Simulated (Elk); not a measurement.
Doping CdI2 through the nuclear charge of I

The nuclei carry fractional charges, and the cell as many electrons: an alchemical model of alloying.

The cell is held:

```
cell (Å)
  4.2440 0.0000 0.0000
  -2.1220 3.6754 0.0000
  0.0000 0.0000 6.8590
atom  nuclear charge  fractional position
  1  48.00  0.0000 0.0000 0.0000
  2  53.00  0.3333 0.6667 0.2492
  3  53.00  0.6667 0.3333 0.7508
```

The cell is entry 1539851 of the Crystallography Open Database, unrelaxed.

Level of theory: DFT with PBE, scalar-relativistic, in Elk 11.2.3 (with local patches); a Γ-centred 9×9×5 k mesh, Fermi–Dirac smearing of 0.054 eV, R·Kmax = 7.5, lmax = 8, sphere radii Cd 2.68, I 2.68 bohr, no spin polarisation. all-electron APW+lo with Dirac cores.

Spin–orbit coupling is left out of the bands (the Dirac cores keep it), which matters for the heavy atoms. Elk's basis wasn't converged run by run; on seven test crystals its gaps without spin–orbit coupling lay within 0.04 eV of a second all-electron code.

Atoms 2, 3 change charge, and the electrons follow. The Cd 4s level counts as depth below the Fermi level (valence top where gapped). N(EF) comes from the interpolated density of states, gaps from the mesh and a band path.

| charges | gap (eV) | N(EF), interpolated DOS (states/eV/atom) | sphere electrons − Z, atom 2 | interstitial electrons | Cd 4s (eV) |
| --- | --- | --- | --- | --- | --- |
| 52.95 (Te–I) | 0.00 | 0.68 | -1.839 | 5.017 | 101.55 |
| 53.00 (I) | 2.36 | 0 | -1.829 | 5.003 | 101.48 |
| 53.10 (I–Xe) | 0.00 | 0.41 | -1.833 | 4.981 | 103.93 |
| 53.15 (I–Xe) | 0.00 | 0.50 | -1.834 | 4.968 | 103.90 |
| 53.30 (I–Xe) | 0.00 | ? | -1.838 | 4.927 | 103.75 |
| host + 0.60 e on a uniform background | 0.00 | 0.67 | -1.750 | 5.281 | 103.94 |

Q: What belongs in the row "53.30 (I–Xe)", column "N(EF), interpolated DOS (states/eV/atom)"?

A: 0.77.

Time and hardware: 6 timed runs behind this (inputs of 3 atoms) took 53 to 58 s of wall time each (median 55 s), on one thread of Arm Neoverse V1. Launch command: `OMP_NUM_THREADS=1 elk`. The machines were shared with other jobs.
